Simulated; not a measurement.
NaMgF3:

```
Mg Na F
1.0
     3.95084    0.00000    0.00000
     0.00000    3.95084    0.00000
     0.00000    0.00000    3.95084
Mg Na F
1 1 3
Cartesian
  1.9754 1.9754 1.9754
  0.0000 0.0000 0.0000
  0.0000 1.9754 1.9754
  1.9754 0.0000 1.9754
  1.9754 1.9754 0.0000
```

The cell comes from a database or a generator and needn't be the stable form of this composition.

Program: an electronic-structure code. Alike in all runs: task band structure; potentials or basis built-in PAW; no spin polarisation; cell as given.

**Question.** Order these runs on this cell by their band gap on the k mesh, lowest first.
A. level r2SCAN; k mesh 7 × 7 × 7; cutoff (eV) 500; smearing fermi-dirac 0.05 eV; points for each segment of the path 14
B. level HSE06; k mesh 4 × 4 × 4; cutoff (eV) 420; smearing fixed; level hse06; run kind scf
C. level PBEsol; k mesh 7 × 7 × 7; cutoff (eV) 420; smearing fermi-dirac 0.05 eV; points for each segment of the path 14
D. level PBE0; k mesh 6 × 6 × 6; cutoff (eV) 420; smearing fermi-dirac 0.05 eV; points for each segment of the path 4
E. level LDA; k mesh 7 × 7 × 7; cutoff (eV) 420; smearing fermi-dirac 0.05 eV; points for each segment of the path 14

**Answer.** E (5.67 eV), C (5.88 eV), A (6.86 eV), B (8.10 eV), D (8.87 eV).

A k mesh can miss the band edges.

Not every run made on this cell is shown here.

Timing: 5 timed runs behind this (inputs of 5 atoms) needed 4 to 53 s of wall time each (median 8.9 s), on 2 threads of AMD EPYC 7R13 (Zen 3) or AMD EPYC 7R43 (Zen 3), plus one NVIDIA H100 GPU for 2 of the runs. The hosts were shared, so the times are rough. The program was a development build.
